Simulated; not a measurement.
**CsBrF₆: the gap against volume**

CsBrF₆, R-3, a = 7.592 Å, c = 7.698 Å. The structure is a COD entry; whether it is the stable form wasn't checked. The program: LDA, PAW, 420 eV, Γ-centred 6×6×6 mesh on 8 atoms, Gaussian smearing 0.02 eV; no spin polarisation. Shape and atoms are relaxed at each volume; x = ln(V/V0) with V0 = 16.010 Å³/atom. The gap is read at the mesh points alone.

| x | gap y (eV) |
| --- | --- |
| -0.0619 | 3.996 |
| -0.0305 | ? |
| 0.0000 | 4.031 |
| 0.0296 | 4.046 |
| 0.0583 | 4.058 |

Task: Fit a straight line to the other rows, give the volume deformation potential of the gap and its pressure coefficient, and predict the missing gap. B0 = 20.5 GPa.

Result: Means x = 0.006500, y = 4.0328; Σ(Δx)² = 0.007938, ΣΔxΔy = 0.004139; the slope is their ratio. y = 4.0294 + 0.52145 x. The slope is the deformation potential a = dE_g/d ln V = 0.52 eV, and dE_g/dP = −a/B0 = -25.4 meV/GPa. At x = -0.0305 the fit asked for gives 4.013 eV. The run gave 4.013 eV, the same to the digits shown.

Spin-orbit coupling is left out, which matters for the bands of heavy elements. Semilocal functionals give gaps under the measured ones; changes of the gap mostly carry over better.

Cost: 5 runs of about 3.4 core-minutes in all, on Oxide Virtual Turin-like Processor (Zen 5) (shared hosts).